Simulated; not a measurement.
# Al3Cu2: the cost of one run

Computed with an electronic-structure code (DFT PBE, scalar-relativistic, plane waves, PAW, unless a step's input says otherwise).

1 further run of the same task is left out (set aside as unsound or not needed).

### 1 The structure to begin with

Symmetry: P-3m1, No. 164, trigonal system. The conventional cell has a = 4.143 Å, b = 4.143 Å, c = 5.040 Å, α = 90.00°, β = 90.00°, γ = 120.00°. Al (site symmetry -3m) has 6 Cu at 2.52 Å as nearest neighbours. Al (site symmetry 3m) has 5 Cu at 2.46 to 2.58 Å and 3 Al at 2.82 Å as nearest neighbours. Cu (site symmetry 3m) has 8 Al at 2.46 to 2.58 Å as nearest neighbours.

Structure file:

```
CELL_PARAMETERS angstrom
4.14270 0.00000 0.00000
-2.07135 3.58768 0.00000
0.00000 0.00000 5.04002
ATOMIC_POSITIONS crystal
Al 0.00000 0.00000 0.00000
Al 0.33333 0.66667 0.35122
Al 0.66667 0.33333 0.64878
Cu 0.33333 0.66667 0.84024
Cu 0.66667 0.33333 0.15976
```

It goes back to an entry of the Materials Project, which need not be the stable form.

This cell was relaxed beforehand with the same method: volume 14.98 Å³/atom, gap on the mesh none (metal).

### 2 What is varied

The energy is mapped over a normal mode and a strain (zone-centre modes of the cell shown) (x along [1 0 0], y along [1 2 0], z along [0 0 1] of the conventional cell).

The axes are (1) amplitude of mode 4 (117 cm⁻¹), largest displacement in the unstrained cell: 7 values from −0.223 Å; (2) strain +e along z and -e/2 along x and y: 7 values from −7.00 %.

Nothing else is relaxed (the pattern is fixed in fractional coordinates). Energies count from the relaxed high-symmetry cell. Points are written as (first, second).

The modes come from a phonon run on the reference cell, made beforehand.

Displacement patterns for an amplitude of 1 (Å):

```
atom      x1     y1     z1
 Al1   0.000  0.000  0.000
 Al2  -0.638  0.000  0.000
 Al3   0.638  0.000  0.000
 Cu4   1.000  0.000  0.000
 Cu5  -1.000  0.000  0.000
```

### 3 Point (−0.074 Å, −7.00 %)

The input, input.yaml:

```yaml
crystal:
  lattice:
    - [4.2876909808, 0.0, 0.0]
    - [-2.1438454904, 3.7132493129, 0.0]
    - [0.0, 0.0, 4.6872194843]
  atoms:
    - { symbol: Al, position: [0.0, 0.0, 0.0] }
    - { symbol: Al, position: [0.3447737892, 0.6666666667, 0.3512231722] }
    - { symbol: Al, position: [0.6552262108, 0.3333333333, 0.6487768278] }
    - { symbol: Cu, position: [0.3153981556, 0.6666666667, 0.8402404613] }
    - { symbol: Cu, position: [0.6846018444, 0.3333333333, 0.1597595387] }
basis:
  ecutwfc: 520.0
kpoints:
  mp_grid: { grid: [12, 12, 8] }
hamiltonian:
  xc: pbe
  pseudopotentials: { kind: paw, paw: { folder: soft_1 } }
scf:
  occupations: { method: gaussian, width: 0.15 }
output:
  forces: true
  stress: true
  eigenvalues: true
  write_density: true
  write_potential: true
  elf: true
  volumetric_format: npy
```

Run with:

```sh
$ dft run input.yaml --threads 4 --pin off --max-ram 8192MiB --backend cpu --events-out ev --progress --plain --runs-dir out
```

What time and memory should one allow on 4 threads of Arm Neoverse N1, shared host?

About 66 s, with a peak of 1.3 GiB.
